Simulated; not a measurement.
# Property card for HgF$_{2}$

Computed with an electronic-structure code, DFT PBE+D3(BJ), scalar-relativistic, plane waves, PAW.

Cutoff 420 eV; k points 8×8×8 on the computed 3-atom cell (Γ-centred); Gaussian smearing, width 0.02 eV; no spin polarisation.

The structure is relaxed at this level of theory with its symmetry kept. Whether it is the stable form of this composition wasn't checked.

Symmetry: Fm-3m, No. 225, cubic system. The conventional cell has a = 5.607 Å, b = 5.607 Å, c = 5.607 Å, α = 90.00°, β = 90.00°, γ = 90.00°. Hg (site symmetry m-3m) has 8 F at 2.43 Å as nearest neighbours. F (site symmetry -43m) has 4 Hg at 2.43 Å as nearest neighbours.

```
Volume per atom                                            : 14.69 Å³
Kohn–Sham band gap                                         : 0.94 eV
Löwdin character of the top 1 eV of the valence band       : F 2p 74 %, Hg 5d 25 %
Löwdin character of the lowest 1 eV of the conduction band : Hg 6s 73 %, F 2p 16 %, F 2s 10 %
Bader charges (e)                                          : Hg (1 in the cell) 1.30, F (2 in the cell) -0.65
```

Spin-orbit coupling is left out, which matters for the bands of heavy elements.

Cost: 1 run of about 0.52 core-minutes, on Arm Neoverse N1 (shared hosts).